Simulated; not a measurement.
## Tl2S: Electric field gradients

The cell is an entry of the Crystallography Open Database (COD) whose atoms were relaxed with PBE, the cell held.

```cif
data_Tl2S
_symmetry_space_group_name_H-M 'R3:H'
_symmetry_Int_Tables_number 146
_cell_length_a 12.1500
_cell_length_b 12.1500
_cell_length_c 18.1900
_cell_angle_alpha 90.000
_cell_angle_beta 90.000
_cell_angle_gamma 120.000
loop_
_atom_site_label
_atom_site_type_symbol
_atom_site_symmetry_multiplicity
_atom_site_Wyckoff_symbol
_atom_site_fract_x
_atom_site_fract_y
_atom_site_fract_z
Tl1 Tl 9 b 0.4585 0.8674 0.5897
Tl4 Tl 9 b 0.8027 0.5756 0.5695
Tl7 Tl 9 b 0.1412 0.2404 0.5661
Tl10 Tl 9 b 0.5766 0.7737 0.7727
Tl13 Tl 9 b 0.2044 0.0806 0.4175
Tl16 Tl 9 b 0.2014 0.0769 0.7517
S19 S 3 a 0.0000 0.0000 0.0375
S20 S 3 a 0.0000 0.0000 0.3060
S21 S 3 a 0.0000 0.0000 0.6382
S22 S 9 b 0.6685 0.9928 0.3597
S25 S 9 b 0.3329 0.9914 0.6478
```

One atom of each set is listed; the run and its k-mesh use a cell of 27 atoms with edges of 9.27, 9.27, 9.27 Å.

Level of theory: DFT, PBE, plane waves and PAW, scalar-relativistic, 420 eV cutoff, Γ-centred 3×3×3 k-points, Fermi–Dirac smearing 0.02 eV.

V_zz is the principal component of the electric field gradient with the largest magnitude, η = (V_xx − V_yy)/V_zz and C_Q = eQV_zz/h.

33S: I = 3/2, Q = -69.40 mb. Q values from Pyykkö, Mol. Phys. 116, 1328 (2018).

```
site  atoms          first shell  V_xx, V_yy, V_zz (10²¹ V/m²)     η  C_Q (MHz)
 Tl1      3   3 S at 2.83–2.98 Å            3.34, 9.63, -12.97  0.48          –
 Tl4      3   3 S at 2.85–3.00 Å             0.43, 8.96, -9.39  0.91          –
 Tl7      3   3 S at 2.86–3.08 Å           -2.29, -9.74, 12.04  0.62          –
Tl10      3   3 S at 2.85–3.02 Å           -1.20, -9.33, 10.53  0.77          –
Tl13      3   3 S at 2.84–2.97 Å           1.67, 10.13, -11.80  0.72          –
Tl16      3   3 S at 2.83–2.98 Å           2.25, 10.40, -12.65  0.64          –
 S19      1  6 Tl at 2.85–2.98 Å             0.67, 0.67, -1.34  0.00       2.24
 S20      1  6 Tl at 2.85–2.97 Å             0.69, 0.69, -1.38  0.00       2.31
 S21      1  6 Tl at 2.86–2.97 Å             0.44, 0.44, -0.88  0.00       1.47
 S22      3  6 Tl at 2.83–3.08 Å             0.54, 1.31, -1.85  0.41       3.10
 S25      3  6 Tl at 2.83–3.02 Å             0.54, 0.93, -1.47  0.27       2.46
```

An axis of threefold or higher order runs through S19, S20 and S21, so V_zz lies along it and η is zero.

Tl has no stable isotope with a ground-state quadrupole moment in the table, so no C_Q is given.

Spin–orbit coupling is left out, which by the program's warning shifts gradients at and beside heavy atoms such as Tl by some per cent, and by up to a factor of two. With a gap of 1.0 eV on this mesh, small gradients can still move by 0.1 × 10²¹ V/m² or more as the k-mesh gets denser.

Time and hardware: the run behind this (27 atoms in its input) took 4.5 min on one thread of Intel Xeon Platinum 8259CL (Skylake/Cascade Lake). The command was `dft run input.yaml --threads 1 --pin off --max-ram 3072MiB --backend cpu --events-out ev --progress --plain --runs-dir out`. The host was shared, so the time is rough. The program was a development build.
